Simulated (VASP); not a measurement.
Si53W (a cell with a defect):

```
W Si
1.0
     0.00000    8.16555    8.16555
     8.16555    0.00000    8.16555
     8.16555    8.16555    0.00000
W Si
1 53
Direct
  0.16667 0.16667 0.16667
  0.16667 0.16667 0.50000
  0.16667 0.16667 0.83333
  0.16667 0.50000 0.16667
  0.16667 0.50000 0.50000
  0.16667 0.50000 0.83333
  0.16667 0.83333 0.16667
  0.16667 0.83333 0.50000
  0.16667 0.83333 0.83333
  0.50000 0.16667 0.16667
  0.50000 0.16667 0.50000
  0.50000 0.16667 0.83333
  0.50000 0.50000 0.16667
  0.50000 0.50000 0.50000
  0.50000 0.50000 0.83333
  0.50000 0.83333 0.16667
  0.50000 0.83333 0.50000
  0.50000 0.83333 0.83333
  0.83333 0.16667 0.16667
  0.83333 0.16667 0.50000
  0.83333 0.16667 0.83333
  0.83333 0.50000 0.16667
  0.83333 0.50000 0.50000
  0.83333 0.50000 0.83333
  0.83333 0.83333 0.16667
  0.83333 0.83333 0.50000
  0.83333 0.83333 0.83333
  0.25000 0.25000 0.25000
  0.25000 0.25000 0.58333
  0.25000 0.25000 0.91667
  0.25000 0.58333 0.25000
  0.25000 0.58333 0.58333
  0.25000 0.58333 0.91667
  0.25000 0.91667 0.25000
  0.25000 0.91667 0.58333
  0.25000 0.91667 0.91667
  0.58333 0.25000 0.25000
  0.58333 0.25000 0.58333
  0.58333 0.25000 0.91667
  0.58333 0.58333 0.25000
  0.58333 0.58333 0.58333
  0.58333 0.58333 0.91667
  0.58333 0.91667 0.25000
  0.58333 0.91667 0.58333
  0.58333 0.91667 0.91667
  0.91667 0.25000 0.25000
  0.91667 0.25000 0.58333
  0.91667 0.25000 0.91667
  0.91667 0.58333 0.25000
  0.91667 0.58333 0.58333
  0.91667 0.58333 0.91667
  0.91667 0.91667 0.25000
  0.91667 0.91667 0.58333
  0.91667 0.91667 0.91667
```

The cell isn't the ideal one: grid = ENCUT=600 dk=0.35 cell=3x3x3 ISMEAR=0 SIGMA=0.05 LREAL=Auto EDIFF=1e-07.

Base run:

```yaml
Program: VASP 6.6.1
Functional: PBE
Potentials_or_basis: VASP PAW PBE potentials, release 64 (W_sv, Si)
Cutoff: 600 eV
k_mesh: 2 × 2 × 2
Occupations: gaussian, width 0.05 eV
Spin: no spin polarisation
```

Its results: band gap on the k mesh none (metal or under the smearing width); pressure 1.8 GPa; largest force 0.877 eV/Å.

Q: The run is repeated on the same cell with these changes: potentials or basis from VASP PAW PBE potentials, release 64 (W_sv, Si) to VASP PAW PBE potentials, release 64 (Cu, Si); further incar settings from LREAL = Auto; ALGO = Fast; EDIFF = 1e-07; NBANDS = 131 to LREAL = Auto; ALGO = Fast; EDIFF = 1e-07; NBANDS = 130; valence electrons from 226 to 223. What comes out?

A: Band gap on the k mesh none (metal or under the smearing width); pressure 1.0 GPa; largest force 0.231 eV/Å.

Time and hardware: of two timed runs behind this (PBE single point; inputs of 54 atoms), the shorter took 9.6 min of wall time and the longer 18 min, on 4 MPI ranks of Intel Xeon Platinum 8488C (Sapphire Rapids). Launch command: `mpirun -np 4 vasp_std > vasp.out`. The hosts were shared, so the times are rough.
